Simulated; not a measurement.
**LaB6 (CaB6-type structure)**

**The experiment.** The Crystallography Open Database holds a cell as deposited of cubic LaB6 (space group Pm-3m), temperature not stated (2010, doi:10.1107/S0108768110011845): a = 4.157 Å, 10.26 Å³/atom.

The computed numbers are results of PBE, scalar-relativistic (no spin polarisation) in a plane-wave PAW code at 420 eV, Γ-centred 8×8×8 mesh, 0.05 eV Gaussian smearing. The datasets are the program's generated set soft_2.

```
CELL_PARAMETERS angstrom
4.15497 0.00000 0.00000
0.00000 4.15497 0.00000
0.00000 0.00000 4.15497
ATOMIC_POSITIONS crystal
La 0.00000 0.00000 0.00000
B 0.19985 0.50000 0.50000
B 0.80015 0.50000 0.50000
B 0.50000 0.50000 0.19985
B 0.50000 0.50000 0.80015
B 0.50000 0.19985 0.50000
B 0.50000 0.80015 0.50000
```

The start was a prototype's sites filled with these elements; the Crystallography Open Database holds the compound in this structure.

The geometry was relaxed with PBE and stays fixed; the gap of the first row includes a band path, the others are on their meshes. A negative pressure means that the level wants a smaller cell.

```csv
level,k-mesh,gap (eV),P (GPa),f electrons (Löwdin),rough cost (core-min)
PBE,8×8×8,metal,0.0,0.31,–
```

(1) What do the gap and the pressure become under PBEsol (8×8×8)?

(2) Give the gap and the pressure for PBE with spin–orbit coupling (8×8×8).

(3) And under r²SCAN (8×8×8, 500 eV): gap, pressure?

(4) What do the gap and the pressure become under LDA (8×8×8)?

Answers:

(1) Gap zero (metallic), pressure -3.2 GPa; cost of the order of 5 core-seconds.

(2) Gap zero (metallic), pressure 0.0 GPa; cost about 40 core-seconds.

(3) Gap zero (metallic), pressure -0.4 GPa; cost roughly 11 core-seconds.

(4) Gap zero (metallic), pressure -7.4 GPa; cost roughly 5 core-seconds.

**Why the levels differ.**

To first order a pressure P at this geometry moves the equilibrium volume by ΔV/V ≈ P/B0, with B0 = 174 GPa from PBE's equation of state: PBEsol −3.22/173.6 = −1.9 %, about 10.1 Å³/atom; LDA −7.37/173.6 = −4.2 %, about 9.8 Å³/atom (from 10.25). These are estimates, not relaxations.

The database's cell has 10.26 Å³/atom; among these estimates PBE comes closest.

The pressures rise from LDA over PBEsol to PBE. The gradient terms favour an uneven density and so weaken the binding; PBEsol's are smaller than PBE's, and LDA has none.

**Against experiment.** PBE gives 4.155 Å and 10.25 Å³/atom, −0.2 % in volume (−0.1 % in length) from the database's cell. Agreement this close is partly luck: the calculation is for a static lattice, the crystal has zero-point motion and thermal expansion, roughly 0.7 to 1.7 % in volume at 300 K (room temperature assumed) by Grüneisen's rule, γ·3k_BT/(B0·V0) with γ of 1 to 2.5.

The cell is a metal with an odd number of electrons, and spin polarisation wasn't tried.

Pressures are a third of the stress tensor's trace; costs are rough, on shared cores (Arm Neoverse V1).

LaB6 is metallic at every level, as electron counting requires. The bonding states of the boron framework take up two electrons per formula unit from the metal, and trivalent lanthanum supplies three. The remaining electron enters a conduction band of mainly La d character with some boron admixture. With an odd electron count and spin-degenerate bands, a gap is impossible, so the functionals' agreement on metallicity is no independent test of their accuracy, although it matches the known good conduction of the compound.

The relaxed coordinates make the B–B contacts between octahedra shorter than those within them, in keeping with localised two-centre bonds linking cages held together by delocalised multicentre bonding. This covalent network probably accounts for most of the stiffness. The 0.31 f electrons suggest hybridisation tails and projection overlap rather than an occupied f level. Spin–orbit coupling leaves the pressure unchanged, as expected when light boron atoms dominate the bonding. The low work function that makes LaB6 a useful electron emitter is a surface property, which these bulk results don't test.
